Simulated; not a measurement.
# Quadrupolar parameters in Ca3SiO5

The cell is a Materials Project structure (computed, not necessarily an observed phase).

```
CELL_PARAMETERS angstrom
7.25092 0.00000 0.00000
-3.62546 6.27948 0.00000
0.00000 0.00000 5.55778
ATOMIC_POSITIONS crystal
Ca 0.84897 0.69795 0.26570
Ca 0.30205 0.15103 0.26570
Ca 0.15103 0.84897 0.76570
Ca 0.84897 0.15103 0.26570
Ca 0.69795 0.84897 0.76570
Ca 0.15103 0.30205 0.76570
Si 0.66667 0.33333 0.73561
Si 0.33333 0.66667 0.23561
O 0.79069 0.58138 0.83564
O 0.00000 0.00000 0.02436
O 0.00000 0.00000 0.52436
O 0.41862 0.20931 0.83564
O 0.66667 0.33333 0.43465
O 0.79069 0.20931 0.83564
O 0.20931 0.79069 0.33564
O 0.33333 0.66667 0.93465
O 0.58138 0.79069 0.33564
O 0.20931 0.41862 0.33564
```

Sites (sets of like atoms) are named by element and the number of their first atom in this list.

Computed with an electronic-structure code: DFT, r2SCAN, plane waves and PAW, scalar-relativistic, 500 eV cutoff, Γ-centred 4×4×4 k-points, Fermi–Dirac smearing 0.02 eV.

Conventions: |V_zz| ≥ |V_yy| ≥ |V_xx|, η = (V_xx − V_yy)/V_zz, C_Q = eQV_zz/h. Directions are in the Cartesian axes of the cell vectors above, for the atom listed; none is given where the gradient is under 0.02 or η is above 0.95.

| site | first atom | first shell | V_zz (10²¹ V/m²) | η | direction of V_zz (x, y, z) |
| --- | --- | --- | --- | --- | --- |
| Ca | 1 | 6 O at 2.32–2.50 Å | -2.64 | 0.50 | 0.00 0.99 -0.14 |
| Si | 7 | 4 O at 1.65–1.67 Å | 0.36 | 0.00 | 0.00 0.00 1.00 |
| O9 | 9 | 1 Si at 1.65 Å; also 4 Ca at 2.38–3.25 Å | 3.78 | 0.16 | 0.00 0.89 0.45 |
| O10 | 10 | 6 Ca at 2.32–2.38 Å | -2.50 | 0.00 | 0.00 0.00 1.00 |
| O13 | 13 | 1 Si at 1.67 Å; also 3 Ca at 2.47 Å | 4.60 | 0.00 | 0.00 0.00 1.00 |

An axis of threefold or higher order runs through Si, O10 and O13, so V_zz lies along it and η is zero. At O9 V_zz points along its bond to Si (within 8°).

The largest force is 0.4 eV/Å, so the atoms aren't at the calculated equilibrium and relaxing them would move these values.

The run took 75 s of wall time (75 s of CPU time) and 0.99 GiB at its peak, on 1 thread of Arm Neoverse V1 (aarch64; 8 cores open to the job, memory cap 2.5 GiB, no GPU), a shared host with a load of 1.2 a core.
